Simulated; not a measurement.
## Response of Th to small distortions

```xyz
1
Lattice="-2.0550 2.0550 2.0550 2.0550 -2.0550 2.0550 2.0550 2.0550 -2.0550" Properties=species:S:1:pos:R:3 pbc="T T T"
Th    0.0000    0.0000    0.0000
```

The geometry is COD entry 9008553, unchecked; take it as a test cell.

No spin–orbit coupling, which matters for the heavy atoms here.

Theory: DFT, PBE, all-electron LAPW, scalar-relativistic.

Settings: a Γ-centred 14×14×14 k mesh, Fermi–Dirac smearing of 0.03 eV, basis error target 1 meV/atom, no spin polarisation.

The unchanged cell is at -3.28 GPa.

In a metal, stresses and small energies carry noise from the k mesh.

x, y and z are the Cartesian axes of the cell as listed; fractional coordinates follow a strain, and an engineering shear is twice the off-diagonal strain component.

Q: With this change (equal xy, yz and zx engineering shear strains of -2 %), what becomes of the energy and stress?

A: Energy change +3 meV/atom; stress change (xx, yy, zz, yz, xz, xy) 0.03, 0.03, 0.03, 0.49, 0.49, 0.49 GPa, compression positive.

Run times: of two timed runs behind this, the shorter took 6.5 s of wall time and the longer 22 s, on one thread of Intel Xeon Platinum 8259CL (Skylake/Cascade Lake), where recorded. Some hosts were shared, so the times are rough. The program was a development build.
